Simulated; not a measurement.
A run of the program is set up as follows.

File input.yaml:

```yaml
crystal:
  lattice:
    - [0.0, 3.2195507644, 3.2195507644]
    - [3.2195507644, 0.0, 3.2195507644]
    - [3.2195507644, 3.2195507644, 0.0]
  atoms:
    - { symbol: Tl, position: [-0.001332, 0.007733, -0.012386] }
    - { symbol: Cl, position: [0.506421, 0.503271, 0.494153] }
hamiltonian:
  xc: pbe
  pseudopotentials: { kind: paw }
kpoints:
  mp_grid: { grid: [7, 7, 7] }
scf:
  occupations: { method: fermi_dirac, width: 0.05 }
output:
  forces: true
  stress: true
  eigenvalues: true
  write_density: true
  write_potential: true
  elf: true
  volumetric_format: npy
```

Potentials or basis: built-in PAW.

The run is started by

```console
$ dft run input.yaml --threads 2 --pin off --max-ram 5120MiB --backend cpu --events-out ev --progress --plain --runs-dir out
```

Q: What does it give for the largest force?

A: 0.029 eV/Å.

Q: Estimate the band gap on the k mesh.

A: 2.72 eV, direct.

Q: Estimate the pressure.

A: 0.9 GPa.

Forces in eV/Å, atoms in the order of the input:
```
Tl   0.004  0.028  0.006
Cl  -0.004 -0.028 -0.006
```

Caveat: odd divisions of the mesh miss points on the zone boundary, where band edges often lie, so the gap on the mesh can be too wide; spin-orbit coupling is left out, which as a rule narrows the gap of such compounds by several tenths of an eV. A k mesh can miss the band edges.

The PBE single point behind this (2 atoms in its input) needed 9.9 s of wall time on 2 threads of Arm Neoverse V1, with a peak memory of 0.47 GiB. The host was shared with other jobs. The program was a development build.
